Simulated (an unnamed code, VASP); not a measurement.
# ZnO (P6_3mc): VASP beside the unnamed code, part 2 of 2

One calculation is typed for both programs; each brings its own data sets. How far apart do they land? The cell is taken from a series of runs on this material, whose earlier steps may have relaxed, scaled, displaced or heated it; both programs get it as it stands.

VASP 6.6.1 and the unnamed code.

So far: Set-up; the unnamed code: single point, PBEsol.

**3. VASP: single point, PBEsol**

Level of this step: PBEsol; plane waves and PAW (Zn, O) (VASP).

The same cell, functional and mesh now go to VASP, with its own data sets.

Lines of VASP's logs that name or quote its potential files are left out.

Contents of INCAR:

```
SYSTEM = ZnO
PREC = Accurate
ENCUT = 520
EDIFF = 1E-06
NELM = 120
ISMEAR = 0
SIGMA = 0.01
LREAL = .FALSE.
ALGO = Normal
GGA = PS
NBANDS = 24
LORBIT = 11
LWAVE = .FALSE.
LCHARG = .FALSE.
ISIF = 2
ISYM = 2
LASPH = .TRUE.
GGA_COMPAT = .FALSE.
EFERMI = MIDGAP
KPAR = 8
```

Contents of POSCAR:

```
ZnO
1.0
    3.2300741500      0.0000000000      0.0000000000
   -1.6150370733      2.7973262700      0.0000000000
    0.0000000000      0.0000000000      5.2140991400
Zn O
2 2
Direct
    0.3333333334      0.6666666668      0.5000298820
    0.6666666668      0.3333333334      0.0000298820
    0.6666666668      0.3333333334      0.3789801180
    0.3333333334      0.6666666668      0.8789801180
```

Contents of KPOINTS:

```
Points of the shifted mesh
144
Reciprocal
 0.0833333333  0.0833333333  0.1250000000 1
 0.0833333333  0.0833333333  0.3750000000 1
 0.0833333333  0.0833333333  0.6250000000 1
 0.0833333333  0.0833333333  0.8750000000 1
 0.0833333333  0.2500000000  0.1250000000 1
 0.0833333333  0.2500000000  0.3750000000 1
 0.0833333333  0.2500000000  0.6250000000 1
 0.0833333333  0.2500000000  0.8750000000 1
 0.0833333333  0.4166666667  0.1250000000 1
 0.0833333333  0.4166666667  0.3750000000 1
 0.0833333333  0.4166666667  0.6250000000 1
 0.0833333333  0.4166666667  0.8750000000 1
 0.0833333333  0.5833333333  0.1250000000 1
 0.0833333333  0.5833333333  0.3750000000 1
 0.0833333333  0.5833333333  0.6250000000 1
 0.0833333333  0.5833333333  0.8750000000 1
 0.0833333333  0.7500000000  0.1250000000 1
 0.0833333333  0.7500000000  0.3750000000 1
 0.0833333333  0.7500000000  0.6250000000 1
 0.0833333333  0.7500000000  0.8750000000 1
 0.0833333333  0.9166666667  0.1250000000 1
 0.0833333333  0.9166666667  0.3750000000 1
 0.0833333333  0.9166666667  0.6250000000 1
 0.0833333333  0.9166666667  0.8750000000 1
 0.2500000000  0.0833333333  0.1250000000 1
 0.2500000000  0.0833333333  0.3750000000 1
 0.2500000000  0.0833333333  0.6250000000 1
 0.2500000000  0.0833333333  0.8750000000 1
 0.2500000000  0.2500000000  0.1250000000 1
 0.2500000000  0.2500000000  0.3750000000 1
 0.2500000000  0.2500000000  0.6250000000 1
 0.2500000000  0.2500000000  0.8750000000 1
 0.2500000000  0.4166666667  0.1250000000 1
 0.2500000000  0.4166666667  0.3750000000 1
 0.2500000000  0.4166666667  0.6250000000 1
 0.2500000000  0.4166666667  0.8750000000 1
 0.2500000000  0.5833333333  0.1250000000 1
 0.2500000000  0.5833333333  0.3750000000 1
 0.2500000000  0.5833333333  0.6250000000 1
 0.2500000000  0.5833333333  0.8750000000 1
 0.2500000000  0.7500000000  0.1250000000 1
 0.2500000000  0.7500000000  0.3750000000 1
 0.2500000000  0.7500000000  0.6250000000 1
 0.2500000000  0.7500000000  0.8750000000 1
 0.2500000000  0.9166666667  0.1250000000 1
 0.2500000000  0.9166666667  0.3750000000 1
 0.2500000000  0.9166666667  0.6250000000 1
 0.2500000000  0.9166666667  0.8750000000 1
 0.4166666667  0.0833333333  0.1250000000 1
 0.4166666667  0.0833333333  0.3750000000 1
 0.4166666667  0.0833333333  0.6250000000 1
 0.4166666667  0.0833333333  0.8750000000 1
 0.4166666667  0.2500000000  0.1250000000 1
 0.4166666667  0.2500000000  0.3750000000 1
 0.4166666667  0.2500000000  0.6250000000 1
 0.4166666667  0.2500000000  0.8750000000 1
 0.4166666667  0.4166666667  0.1250000000 1
 0.4166666667  0.4166666667  0.3750000000 1
 0.4166666667  0.4166666667  0.6250000000 1
 0.4166666667  0.4166666667  0.8750000000 1
 0.4166666667  0.5833333333  0.1250000000 1
 0.4166666667  0.5833333333  0.3750000000 1
 0.4166666667  0.5833333333  0.6250000000 1
 0.4166666667  0.5833333333  0.8750000000 1
 0.4166666667  0.7500000000  0.1250000000 1
 0.4166666667  0.7500000000  0.3750000000 1
 0.4166666667  0.7500000000  0.6250000000 1
 0.4166666667  0.7500000000  0.8750000000 1
 0.4166666667  0.9166666667  0.1250000000 1
 0.4166666667  0.9166666667  0.3750000000 1
 0.4166666667  0.9166666667  0.6250000000 1
 0.4166666667  0.9166666667  0.8750000000 1
 0.5833333333  0.0833333333  0.1250000000 1
 0.5833333333  0.0833333333  0.3750000000 1
 0.5833333333  0.0833333333  0.6250000000 1
 0.5833333333  0.0833333333  0.8750000000 1
 0.5833333333  0.2500000000  0.1250000000 1
 0.5833333333  0.2500000000  0.3750000000 1
 0.5833333333  0.2500000000  0.6250000000 1
 0.5833333333  0.2500000000  0.8750000000 1
 0.5833333333  0.4166666667  0.1250000000 1
 0.5833333333  0.4166666667  0.3750000000 1
 0.5833333333  0.4166666667  0.6250000000 1
 0.5833333333  0.4166666667  0.8750000000 1
 0.5833333333  0.5833333333  0.1250000000 1
 0.5833333333  0.5833333333  0.3750000000 1
 0.5833333333  0.5833333333  0.6250000000 1
 0.5833333333  0.5833333333  0.8750000000 1
 0.5833333333  0.7500000000  0.1250000000 1
 0.5833333333  0.7500000000  0.3750000000 1
 0.5833333333  0.7500000000  0.6250000000 1
 0.5833333333  0.7500000000  0.8750000000 1
 0.5833333333  0.9166666667  0.1250000000 1
 0.5833333333  0.9166666667  0.3750000000 1
 0.5833333333  0.9166666667  0.6250000000 1
 0.5833333333  0.9166666667  0.8750000000 1
 0.7500000000  0.0833333333  0.1250000000 1
 0.7500000000  0.0833333333  0.3750000000 1
 0.7500000000  0.0833333333  0.6250000000 1
 0.7500000000  0.0833333333  0.8750000000 1
 0.7500000000  0.2500000000  0.1250000000 1
 0.7500000000  0.2500000000  0.3750000000 1
 0.7500000000  0.2500000000  0.6250000000 1
 0.7500000000  0.2500000000  0.8750000000 1
 0.7500000000  0.4166666667  0.1250000000 1
 0.7500000000  0.4166666667  0.3750000000 1
 0.7500000000  0.4166666667  0.6250000000 1
 0.7500000000  0.4166666667  0.8750000000 1
 0.7500000000  0.5833333333  0.1250000000 1
 0.7500000000  0.5833333333  0.3750000000 1
 0.7500000000  0.5833333333  0.6250000000 1
 0.7500000000  0.5833333333  0.8750000000 1
 0.7500000000  0.7500000000  0.1250000000 1
 0.7500000000  0.7500000000  0.3750000000 1
 0.7500000000  0.7500000000  0.6250000000 1
 0.7500000000  0.7500000000  0.8750000000 1
 0.7500000000  0.9166666667  0.1250000000 1
 0.7500000000  0.9166666667  0.3750000000 1
 0.7500000000  0.9166666667  0.6250000000 1
 0.7500000000  0.9166666667  0.8750000000 1
 0.9166666667  0.0833333333  0.1250000000 1
 0.9166666667  0.0833333333  0.3750000000 1
 0.9166666667  0.0833333333  0.6250000000 1
 0.9166666667  0.0833333333  0.8750000000 1
 0.9166666667  0.2500000000  0.1250000000 1
 0.9166666667  0.2500000000  0.3750000000 1
 0.9166666667  0.2500000000  0.6250000000 1
 0.9166666667  0.2500000000  0.8750000000 1
 0.9166666667  0.4166666667  0.1250000000 1
 0.9166666667  0.4166666667  0.3750000000 1
 0.9166666667  0.4166666667  0.6250000000 1
 0.9166666667  0.4166666667  0.8750000000 1
 0.9166666667  0.5833333333  0.1250000000 1
 0.9166666667  0.5833333333  0.3750000000 1
 0.9166666667  0.5833333333  0.6250000000 1
 0.9166666667  0.5833333333  0.8750000000 1
 0.9166666667  0.7500000000  0.1250000000 1
 0.9166666667  0.7500000000  0.3750000000 1
 0.9166666667  0.7500000000  0.6250000000 1
 0.9166666667  0.7500000000  0.8750000000 1
 0.9166666667  0.9166666667  0.1250000000 1
 0.9166666667  0.9166666667  0.3750000000 1
 0.9166666667  0.9166666667  0.6250000000 1
 0.9166666667  0.9166666667  0.8750000000 1
```

Potentials, in the order of the species: Zn and O (PBE family, release 64).

Started as:

```console
mpirun -np 8 vasp_std
```

Numbers of over 12 decimals in the logs are rounded to 6 here.

Log:

```text
[banner, memory and clock lines left out]
running    8 mpi-ranks, on    1 nodes
 distrk:  each k-point on    1 cores,    8 groups
 distr:  one band on    1 cores,    1 groups

 POSCAR found type information on POSCAR ZnO
 POSCAR found :  2 types and       4 ions
|                                                                             |
|           W    W    AA    RRRRR   N    N  II  N    N   GGGG   !!!           |
|           W    W   A  A   R    R  NN   N  II  NN   N  G    G  !!!           |
|           W    W  A    A  R    R  N N  N  II  N N  N  G       !!!           |
|           W WW W  AAAAAA  RRRRR   N  N N  II  N  N N  G  GGG   !            |
|           WW  WW  A    A  R   R   N   NN  II  N   NN  G    G                |
|           W    W  A    A  R    R  N    N  II  N    N   GGGG   !!!           |
|                                                                             |
|     For optimal performance we recommend to set                             |
|       NCORE = 2 up to number-of-cores-per-socket                            |
|     NCORE specifies how many cores store one orbital (NPAR=cpu/NCORE).      |
|     This setting can greatly improve the performance of VASP for DFT.       |
|     The default, NCORE=1 might be grossly inefficient on modern             |
|     multi-core architectures or massively parallel machines. Do your        |
|     Unfortunately you need to use the default for GW and RPA                |
|     calculations (for HF NCORE is supported but not extensively tested      |
|     yet).                                                                   |
|                                                                             |

|                                                                             |
|               ----> ADVICE to this user running VASP <----                  |
|                                                                             |
|     You enforced a specific xc type in the INCAR file but a different       |
|     [... a line on the potential file left out ...]
|     I HOPE YOU KNOW WHAT YOU ARE DOING!                                     |
|                                                                             |

 LDA part: xc-table for (Slater+PW92), standard interpolation
 POSCAR, INCAR and KPOINTS ok, starting setup
 FFT: planning ... GRIDC
 FFT: planning ... GRID_SOFT
 FFT: planning ... GRID
 WAVECAR not read
 entering main loop
       N       E                     dE             d eps       ncg     rms          rms(c)
DAV:   1     0.281133708954E+03    0.28113E+03   -0.18566E+04  6992   0.219E+03
DAV:   2     0.522726022135E+01   -0.27591E+03   -0.26171E+03  7528   0.423E+02
DAV:   3    -0.217913082833E+02   -0.27019E+02   -0.26804E+02  7920   0.139E+02
DAV:   4    -0.222090217034E+02   -0.41771E+00   -0.41749E+00  7824   0.183E+01
DAV:   5    -0.222115487128E+02   -0.25270E-02   -0.25270E-02  8128   0.136E+00    0.142E+01
DAV:   6    -0.193111143828E+02    0.29004E+01   -0.77288E+00 12112   0.652E+01    0.924E+00
DAV:   7    -0.194554051400E+02   -0.14429E+00   -0.23748E+00  7080   0.169E+01    0.545E+00
DAV:   8    -0.194587224608E+02   -0.33173E-02   -0.58709E-01 10256   0.748E+00    0.162E+00
DAV:   9    -0.194092321557E+02    0.49490E-01   -0.11057E-01 10648   0.632E+00    0.354E-01
DAV:  10    -0.194113725958E+02   -0.21404E-02   -0.42145E-02  6992   0.147E+00    0.121E-01
DAV:  11    -0.194113370637E+02    0.35532E-04   -0.10387E-03  9696   0.438E-01    0.279E-02
DAV:  12    -0.194113645635E+02   -0.27500E-04   -0.81809E-05  9912   0.201E-01    0.184E-02
DAV:  13    -0.194113632039E+02    0.13596E-05   -0.13682E-05  9120   0.101E-01    0.832E-03
DAV:  14    -0.194113632531E+02   -0.49228E-07   -0.51679E-06  7216   0.288E-02
   1 F= -.19411363E+02 E0= -.19411363E+02  d E =0.000000E+00
```

OUTCAR, selected parts (step 3):

```text
ion  position               nearest neighbor table
   1  0.333  0.667  0.500-   3 1.97   3 1.97   3 1.97   4 1.98
   2  0.667  0.333  0.000-   4 1.97   4 1.97   4 1.97   3 1.98
   3  0.667  0.333  0.379-   1 1.97   1 1.97   1 1.97   2 1.98
   4  0.333  0.667  0.879-   2 1.97   2 1.97   2 1.97   1 1.98

  LATTYP: Found a hexagonal cell.
 ALAT       =     3.2300741500
 C/A-ratio  =     1.6142351221

 Subroutine GETGRP returns: Found 12 space group operations
 (whereof  6 operations were pure point group operations)

The static configuration has the point symmetry C_3v.
 The point group associated with its full space group is C_6v.

   k-points           NKPTS =    144   k-points in BZ     NKDIM =    144   number of bands    NBANDS=     24

   dimension x,y,z NGX =    24 NGY =   24 NGZ =   40
   dimension x,y,z NGXF=    48 NGYF=   48 NGZF=   80

   ENCUT  =  520.0 eV  38.22 Ry    6.18 a.u.   6.01  6.01  9.69*2*pi/ulx,y,z

   NELECT =      36.0000    total number of electrons

 k-points in reciprocal lattice and weights: Points of the shifted mesh
   0.08333333  0.08333333  0.12500000       0.007
   0.08333333  0.08333333  0.37500000       0.007
   0.08333333  0.08333333  0.62500000       0.007
   0.08333333  0.08333333  0.87500000       0.007
   0.08333333  0.25000000  0.12500000       0.007
   0.08333333  0.25000000  0.37500000       0.007
   0.08333333  0.25000000  0.62500000       0.007
   0.08333333  0.25000000  0.87500000       0.007
   0.08333333  0.41666667  0.12500000       0.007
[...]
0.91666667  0.91666667  0.62500000       0.007
   0.91666667  0.91666667  0.87500000       0.007

 average (electrostatic) potential at core
       1 -35.5739       2 -35.5739       3 -73.1336       4 -73.1336

 E-fermi :   1.8775

 k-point     1 :       0.0833    0.0833    0.1250
  band No.  band energies     occupation
    ...
     14      -0.2941      2.00000
     15      -0.1063      2.00000
     16       0.2052      2.00000
     17       0.8714      2.00000
     18       0.9442      2.00000
     19       3.2716      0.00000
     20       6.9432      0.00000
     21       9.3659      0.00000
     22      12.3146      0.00000
     23      13.7195      0.00000
    ...

 k-point     2 :       0.0833    0.0833    0.3750
  band No.  band energies     occupation
    ...
     14      -0.6773      2.00000
     15       0.0052      2.00000
     16       0.3297      2.00000
     17       0.5106      2.00000
     18       0.6934      2.00000
     19       4.3941      0.00000
     20       5.8350      0.00000
     21      10.2882      0.00000
     22      11.8825      0.00000
     23      12.9956      0.00000
    ...

 k-point     3 :       0.0833    0.0833    0.6250
  band No.  band energies     occupation
    ...
     14      -0.6773      2.00000
     15       0.0052      2.00000
     16       0.3297      2.00000
     17       0.5106      2.00000
     18       0.6934      2.00000
     19       4.3941      0.00000
     20       5.8350      0.00000
     21      10.2882      0.00000
     22      11.8825      0.00000
     23      12.9956      0.00000
    ...

  Total        0.2675164      0.2675164      0.2749364      0.0000000      0.0000000      0.0000000
  in kB        9.0975849      9.0975849      9.3499196      0.0000000      0.0000000      0.0000000
  external PRESSURE =       9.1816965 kB  Pullay stress =       0.0000000 kB

  energy-cutoff  :      520.00
  volume of cell :       47.11
      direct lattice vectors                 reciprocal lattice vectors
     3.230074150  0.000000000  0.000000000     0.309590416  0.178742110  0.000000000
    -1.615037073  2.797326270  0.000000000     0.000000000  0.357484220  0.000000000
     0.000000000  0.000000000  5.214099140     0.000000000  0.000000000  0.191787684

 POSITION                                       TOTAL-FORCE (eV/Angst)
 -----------------------------------------------------------------------------------
      0.00000      1.86488      2.60721        -0.000000      0.000000      0.001163
      1.61504      0.93244      0.00016         0.000000     -0.000000      0.001163
      1.61504      0.93244      1.97604         0.000000      0.000000     -0.001163
      0.00000      1.86488      4.58309        -0.000000      0.000000     -0.001163
 -----------------------------------------------------------------------------------
    total drift:                                0.000000      0.000000     -0.000551

  FREE ENERGIE OF THE ION-ELECTRON SYSTEM (eV)
  ---------------------------------------------------
  free  energy   TOTEN  =       -19.4113632531 eV

  energy  without entropy=      -19.4113632531  energy(sigma->0) =      -19.41136325

 total charge
# of ion       s       p       d       tot
------------------------------------------
    1        0.466   0.504   9.907  10.876
    2        0.466   0.504   9.907  10.876
    3        1.544   3.443   0.000   4.987
    4        1.544   3.443   0.000   4.987
--------------------------------------------------
tot          4.020   7.894  19.813  31.727

[... 3 further parts left out ...]
```

The run ends at a pressure of 0.92 GPa, with forces up to 0.0012 eV/Å.

**4. Comparison**

Known differences besides the potentials themselves: fixed occupations in the unnamed code, narrow Gaussian smearing in VASP; the cutoff is 420 eV in the unnamed code and 520 eV in VASP; the unnamed code makes its cores anew for this functional, VASP keeps those of its PBE data sets. Total energies have different zeros and are not compared.

The two programs side by side:

| quantity | unnamed code | VASP | difference |
| --- | --- | --- | --- |
| gap on the k mesh (eV) | 1.636 | 1.627 | +0.009 |

A gap on the mesh is an upper bound, since the band edges may lie between its points.

**5. Summary of results**

```
difference in gap on the k mesh (single point, PBEsol) : 0.0091 eV
```

**Reading.** The difference in gap on the k mesh is 0.0091 eV (single point, PBEsol), within the 0.08 eV picked in this series as the mark of a large difference. 1 further pair of this series is not shown here. How closely two codes agree says nothing of how well the functional describes the real material.

[Lines on the potential files, build, host, timing and source positions are cut from VASP's logs without a mark.]

[Logs are printed without paths, hosts, clocks, repeated set-up lines and the standing remarks that a program may print on its own settings, such as how far it seeks lower states.]

[Hosts, paths, dates, database ids (printed as entryN), source tags and the programs' standing remarks are cut or masked in the printed files.]

[VASP runs that did not converge can be left out without a line of their own.]
